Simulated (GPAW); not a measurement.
AlPt3:

```
CELL_PARAMETERS angstrom
3.88993 0.00000 0.00000
0.00000 3.88993 0.00000
0.00000 0.00000 3.88993
ATOMIC_POSITIONS crystal
Pt 0.50000 0.00000 0.50000
Pt 0.50000 0.50000 0.00000
Pt 0.00000 0.50000 0.50000
Al 0.00000 0.00000 0.00000
```

The cell comes from a database or a generator and needn't be the stable form of this composition.

Base run:

| Item | Value |
| --- | --- |
| Program | GPAW 26.7.0 |
| Functional | PBE |
| Potentials or basis | GPAW PAW data sets (gpaw-data 1.2.1) |
| Cutoff | 600 eV |
| Basis | pw |
| k mesh | 7 × 7 × 7 |
| Occupations | fermi-dirac, width 0.05 eV |
| Spin | no spin polarisation |
| Hubbard terms | Pt d U = 6 eV |

Its results: band gap on the k mesh none (metal or under the smearing width); pressure -0.4 GPa.

Problem. After a change of settings the same cell gave: band gap on the k mesh none (metal or under the smearing width); pressure 2.3 GPa. Which change was it?
A. hubbard terms from Pt d U = 6 eV to Pt d U = 3 eV
B. hubbard terms from Pt d U = 6 eV to Pt d U = 8 eV
C. hubbard terms from Pt d U = 6 eV to none

Solution. A.

Caveats: U without spin polarisation on a metal has little footing; the U is typed as a test and isn't derived for this compound.

Wall time of the runs with 4 atoms in the input: PBE+U single point (7 runs), 34 to 42 s each; PBE single point, 41 s. They ran on one thread of Arm Neoverse V2. This isn't a like-for-like benchmark. The hosts were shared with other jobs.
